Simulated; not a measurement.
Write the native input for the program that does the following.

| Item | Value |
| --- | --- |
| Task | relaxation of cell and atoms |
| Functional | revPBE |
| Dispersion | D3(BJ) |
| Potentials or basis | built-in PAW |
| Cutoff | 420 eV (not typed: the program's choice for these potentials) |
| k mesh | 6 × 6 × 6 |
| Occupations | fermi-dirac, width 0.05 eV |
| Spin | no spin polarisation |

The system is CsI.

```xyz
2
Lattice="4.5667 0.0000 0.0000 0.0000 4.5667 0.0000 0.0000 0.0000 4.5667" Properties=species:S:1:pos:R:3 pbc="T T T"
Cs    0.0000    0.0000    0.0000
I     2.2833    2.2833    2.2833
```

One way to write it, as run:

input.yaml

```yaml
crystal:
  lattice:
    - [4.5667, 0.0, 0.0]
    - [0.0, 4.5667, 0.0]
    - [0.0, 0.0, 4.5667]
  atoms:
    - { symbol: Cs, position: [0.0, 0.0, 0.0] }
    - { symbol: I, position: [0.5, 0.5, 0.5] }
hamiltonian:
  xc: revpbe
  pseudopotentials: { kind: paw }
  dispersion: d3bj
kpoints:
  mp_grid: { grid: [6, 6, 6] }
scf:
  occupations: { method: fermi_dirac, width: 0.05 }
output:
  forces: true
  stress: true
  write_density: true
  write_potential: true
  elf: true
  volumetric_format: npy
relax:
  f_tol: 0.01
  max_steps: 40
  cell: { stress_tol: 0.05 }
```

Potentials or basis: built-in PAW.

Command:

```console
$ dft run input.yaml --threads 2 --pin off --max-ram 5632MiB --backend cpu --events-out ev --progress --plain --runs-dir out
```

It gave:

The relaxed volume is 49.05 Å³/atom and the relaxed cell is a = 4.612 Å, b = 4.612 Å, c = 4.612 Å, α = 90.00°, β = 90.00°, γ = 90.00°. The space group after relaxing (to 0.05 Å) is Pm-3m (No. 221). The energy gained by relaxing is 1.5 meV/atom, the ionic steps are 4 and the pressure after relaxing is 0.0 GPa. The band gap on the k mesh is 4.02 eV, indirect (least direct gap 4.11 eV).

Caveat: the plane-wave basis is chosen anew once the cell has moved, so the energies of steps on either side of that aren't comparable; spin-orbit coupling is left out, which moves the levels of the heavy elements; the PAW data sets come from PBE, with cores solved anew for the run's functional, which leaves a small shift of forces and pressure.

Run time: 8.5 s on 2 threads of Intel(R) Xeon(R) Processor @ 2.50GHz (Skylake/Cascade Lake), with other jobs on the host, peak memory 0.41 GiB.
